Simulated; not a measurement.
**Li₂S: a vibration from a frozen displacement**

The calculation used DFT PBE, scalar-relativistic, plane waves, PAW. Cutoff 420 eV, Γ-centred 8×8×8 k-points, Gaussian smearing of 0.05 eV. No spin polarisation. Energies are free energies at this smearing, counted from the undisturbed cell; pressure is positive in compression.

Zero of the scan (as given, not relaxed at this level; it stands at 0.0 GPa):

```yaml
crystal:
  lattice:
    - [0.00000, 2.85400, 2.85400]
    - [2.85400, 0.00000, 2.85400]
    - [2.85400, 2.85400, 0.00000]
  atoms:
    - { symbol: Li, position: [0.25000, 0.25000, 0.25000] }
    - { symbol: Li, position: [0.75000, 0.75000, 0.75000] }
    - { symbol: S, position: [0.00000, 0.00000, 0.00000] }
```

Every Li atom is moved by x along the Cartesian unit vector (-0.577, -0.577, -0.577); the cell and all other atoms stay fixed. The cell's volume is 46.49 Å³; the moved atoms weigh 13.880 u together and the others 32.060 u. Some rows repeat others by symmetry and weren't run.

```csv
x (Å),ΔE (meV/cell),total force on the moved atoms along the move (eV/Å),pressure (GPa)
-0.1000,18.22,0.3688,0.1447
-0.0875,13.91,0.3208,0.0992
-0.0750,10.19,0.2737,0.0598
-0.0625,7.06,0.2272,0.0265
-0.0500,4.51,0.1810,-0.0007
-0.0375,2.54,0.1354,-0.0218
-0.0250,1.13,0.0902,-0.0369
-0.0125,0.28,0.0450,-0.0459
0.0000,0.00,0.0000,-0.0490
0.0125,0.28,-0.0450,-0.0459
0.0250,1.13,-0.0902,-0.0369
0.0375,2.54,-0.1354,-0.0218
0.0500,4.51,-0.1810,-0.0007
0.0625,7.06,-0.2272,0.0265
0.0750,10.19,-0.2737,0.0598
0.0875,13.91,-0.3208,0.0992
0.1000,18.22,-0.3688,0.1447
```

Problem. What frequency belongs to this motion?

Solution. The force constant is k = −dF/dx = 3.603 eV/Å², from the parabola through x = -0.0125, 0 and 0.0125. In every cell the moved atoms swing against the rest, so the mass is μ = m₁m₂/(m₁ + m₂) = 9.686 u, and ν̃ = 521.5 cm⁻¹ × √(|k|/μ) = 318 cm⁻¹. To first order in x, and within 1 %, the force on every atom lies along the move and, within each of the two groups, in proportion to the atom's mass, so this is itself a mode at the zone centre of this cell, taken without macroscopic field (the transverse frequency in a polar insulator).

Problem. How far does the harmonic law reach?

Solution. At x = -0.100 Å, kx²/2 = 18.01 meV against the computed 18.22 meV (+1.1 %): the well is still close to harmonic there.

Time and hardware: 9 of the runs behind this (PBE single point; inputs of 3 atoms) needed 1.7 to 4.6 s of wall time each (median 3.3 s), on one thread of Arm Neoverse V1. Launch command: `dft run input.yaml --threads 1 --pin off --max-ram 2560MiB --backend cpu --events-out ev --progress --plain --runs-dir out`. The hosts were shared with other jobs. The program was a development build.
